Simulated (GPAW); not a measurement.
Runs of GPAW 26.7.0 on CdSe (Cadmoselite). It takes space group P6_3mc (No. 186, hexagonal). Conventional cell: a = 4.300 Å, b = 4.300 Å, c = 7.020 Å, α = 90.00°, β = 90.00°, γ = 120.00°. Cd (site symmetry 3m) is surrounded by 4 Se at 2.61 to 2.70 Å. Around Se (site symmetry 3m) lie 4 Cd at 2.61 to 2.70 Å. 

| task | level | potentials or basis | spin | cell | k mesh | cutoff (eV) | smearing | maxiter | band path | band points | spin axis theta (degrees) | spin axis phi (degrees) | gap on the mesh (eV) | pressure (GPa) | V0 of scaled cells (Å³/atom) | relaxed volume (Å³/atom) | B0 (GPa) | largest force (eV/Å) |
| --- | --- | --- | --- | --- | --- | --- | --- | --- | --- | --- | --- | --- | --- | --- | --- | --- | --- | --- |
| band structure | BEEF-vdW | GPAW PAW data sets (gpaw-data 1.2.1), pw | SOC, no magnetisation | P6_3mc, 28.1 Å³/atom | 5 × 5 × 3 | 600 | fermi-dirac 0.05 eV | 150 | GMKGALHA,LM,KH | 60 | 90 | 45 | (b) | - | - | - | - | 0.30 |
| dielectric tensor | PBE | GPAW PAW data sets (gpaw-data 1.2.1), pw | off | P6_3mc, 28.95 Å³/atom | 6 × 6 × 3 | 500 | fermi-dirac 0.001 eV | 150 | - | - | - | - | 0.62 | - | - | - | - | - |
| relaxation of cell and atoms | AM05 | PAW data sets generated in the run's folder for this functional, pw | off | relaxed | 5 × 5 × 3 | 600 | fermi-dirac 0.05 eV | 150 | - | - | - | - | 0.62 | -0.1 | - | 28.37 | - | 0.01 |
| equation of state | C09-vdW | GPAW PAW data sets (gpaw-data 1.2.1), pw | off | P6_3mc, 28.1 Å³/atom | 5 × 5 × 3 | 600 | fermi-dirac 0.05 eV | 150 | - | - | - | - | - | - | (c) | - | 51 | - |
| relaxation of cell and atoms | PBE+D3 | GPAW PAW data sets (gpaw-data 1.2.1), pw | off | relaxed | 5 × 5 × 3 | 600 | fermi-dirac 0.05 eV | 150 | - | - | - | - | 0.64 | -0.1 | - | 28.46 | - | 0.02 |
| relaxation of cell and atoms | revPBE+D4 | the program's PAW data sets (release 1.2.1) made for this functional, pw | off | relaxed | 5 × 5 × 3 | 600 | fermi-dirac 0.05 eV | 150 | - | - | - | - | 0.78 | 0.0 | - | 28.40 | - | 0.02 |
| equation of state | LDA | PAW data sets generated in the run's folder for this functional, pw | off | P6_3mc, 28.1 Å³/atom | 5 × 5 × 3 | 600 | fermi-dirac 0.05 eV | 150 | - | - | - | - | - | - | 27.10 | - | (a) | - |
| single point | PBE | GPAW PAW data sets (gpaw-data 1.2.1), pw | off | P6_3mc, 28.1 Å³/atom | 6 × 6 × 3 | 500 | fermi-dirac 0.05 eV | 120 | - | - | - | - | 0.70 | 2.5 | - | - | - | 0.28 |

Problem. Fill in the values left out.

Solution. (a) 58; (b) 0.69; (c) 28.51.

Caveats: the real-space grid changes only in steps as the cell moves (some runs); the PAW data sets were made with another functional, which shifts forces and pressure a little (some runs); the cell was scaled at fixed shape and fractional positions, which overstates the stiffness of a crystal with free parameters, most of all of layers and chains (some runs); spin-orbit coupling was added after a scalar SCF, so levels and gaps hold it while energy, forces, pressure and moments don't (some runs); this program's spin-orbit splittings come out too wide for heavy elements (some runs); the gap is small at this level, which inflates the dielectric constant (some runs); the long-wavelength limit can be off by several per cent where d states take part (some runs).

A k mesh can miss the band edges, and rows without SOC leave out spin-orbit coupling on Cd, Se.

Run times: 8 timed runs behind this (inputs of 4 atoms) took 54 s to 13 min of wall time each (median 91 s), on one thread of various AMD EPYC, Arm Neoverse and Intel Xeon processors. Of these: PBE single point, 54 s; revPBE+D4 cell relaxation, 77 s; PBE+D3 cell relaxation, 83 s; LDA equation of state, 96 s; AM05 cell relaxation, 97 s; C09-vdW equation of state, 2.5 min. The times give a sense of scale, and aren't a controlled comparison. The hosts were shared with other jobs, which can slow a run.
